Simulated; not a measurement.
VO₂ — quadrupolar parameters

The cell is a COD entry whose atoms were relaxed with PBE, the cell held.

```
V O
1.0
     9.39000    0.00000    0.00000
     0.00000    2.93000    0.00000
     0.00000    0.00000    4.89000
V O
4 8
Direct
  0.13910 0.25000 0.07678
  0.86090 0.75000 0.92322
  0.36090 0.75000 0.57678
  0.63910 0.25000 0.42322
  0.77026 0.25000 0.14401
  0.22974 0.75000 0.85599
  0.72974 0.75000 0.64401
  0.27026 0.25000 0.35599
  0.96900 0.25000 0.79873
  0.03100 0.75000 0.20127
  0.53100 0.75000 0.29873
  0.46900 0.25000 0.70127
```

Atoms are numbered from 1 in the order listed; like atoms form one site, named after its first atom.

Computed with an electronic-structure code: DFT, PBE, plane waves and PAW, scalar-relativistic, collinear spin, 420 eV cutoff, Γ-centred 4×12×8 k-points, Fermi–Dirac smearing 0.05 eV. Start moments as typed (μB): 1 on each V, none on the rest.

Conventions: |V_zz| ≥ |V_yy| ≥ |V_xx|, η = (V_xx − V_yy)/V_zz, C_Q = eQV_zz/h. Directions are in the Cartesian axes of the cell vectors above, for the atom listed; none is given where the gradient is under 0.02 or η is above 0.95.

Question: Give the quadrupolar parameters of the distinct sites.

Answer: 

```tsv
site	first atom	first shell	V_zz (10²¹ V/m²)	η	direction of V_zz (x, y, z)
V	1	6 O at 1.84–2.10 Å	2.74	0.11	-0.45 0.00 0.89
O5	5	3 V at 1.84–2.01 Å	-2.28	0.14	0.70 0.00 0.72
O9	9	3 V at 1.88–2.10 Å	-1.24	0.73	0.55 0.00 0.84
```

At O5 V_zz stands upright on the plane through its three neighbours (within 6°).

At this cell the principal stresses reach 7 GPa in size with PBE, which can matter for small gradients. The run finds no gap above 0.1 eV (a metal, or nearly one), so the gradients can move by 10 % or more with the k-mesh. Semilocal functionals can leave a metal where correlation in the d or f shell opens a gap in the real compound, and that would change the values at and beside V. All moments are parallel here, as the start or the cell imposes; many such compounds order antiparallel, where fields and spin densities carried over to other atoms largely cancel. The magnetic order is the one that the run reached from its start moments, not necessarily the measured one.

The relaxation (8 steps) took 3.7 min of wall time (15 min of CPU time) and 1.7 GiB at its peak, on 4 threads of Arm Neoverse V1 (aarch64; 8 cores open to the job, memory cap 8.0 GiB, no GPU), a shared host with a load of 0.3 a core.
